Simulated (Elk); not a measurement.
Runs of Elk 11.2.3 (patched build) on Ta. The structure is cubic, space group Im-3m (No. 229). The conventional cell has a = 3.303 Å, b = 3.303 Å, c = 3.303 Å, α = 90.00°, β = 90.00°, γ = 90.00°. Ta (site symmetry m-3m) is surrounded by 8 Ta at 2.86 Å. 

```tsv
task	level	potentials or basis	gmaxvr	lmaxapw	nxlo	lorbcnd	tasks	rgkmax	gap on the mesh (eV)	V0 of scaled cells (Å³/atom)	B0 (GPa)
equation of state	LDA	APW+lo converged	20	10	2	yes	-	10	-	17.20	(a)
single point	PBE	APW+lo converged	20	10	2	yes	[0, 33, 43, 53]	10	none	-	-
single point	PBE	APW+lo	14	9	-	-	[0]	8	none	-	-
equation of state	PBE	APW+lo converged	20	10	2	yes	-	10	-	18.24	194
single point	PBEsol	APW+lo converged	20	10	2	yes	[0, 33, 43, 53]	10	none	-	-
equation of state	PBEsol	APW+lo converged	20	10	2	yes	-	10	-	(b)	212
```

Alike in all rows: no spin polarisation; cell as given; k mesh 11 × 11 × 11; smearing fermi-dirac 0.05 eV.

Question: Fill in the values left out.

Answer: (a) 227; (b) 17.62.

A k mesh can miss the band edges, and the runs leave out spin-orbit coupling on Ta.

A gap of «none» marks a metal or a gap under the smearing width.

Not every run made on this cell is shown here.

Wall-clock times: PBEsol single point (2 runs), 15 to 88 s each on 4 threads of Intel Xeon Platinum 8375C (Ice Lake); PBE single point (3 runs), 38 s to 6.1 min each on 4 threads of Intel Xeon at 2.5 GHz (Skylake/Cascade Lake); LDA equation of state, 2 min on 2 threads of Arm Neoverse V2. This isn't a like-for-like benchmark. The hosts were shared with other jobs.
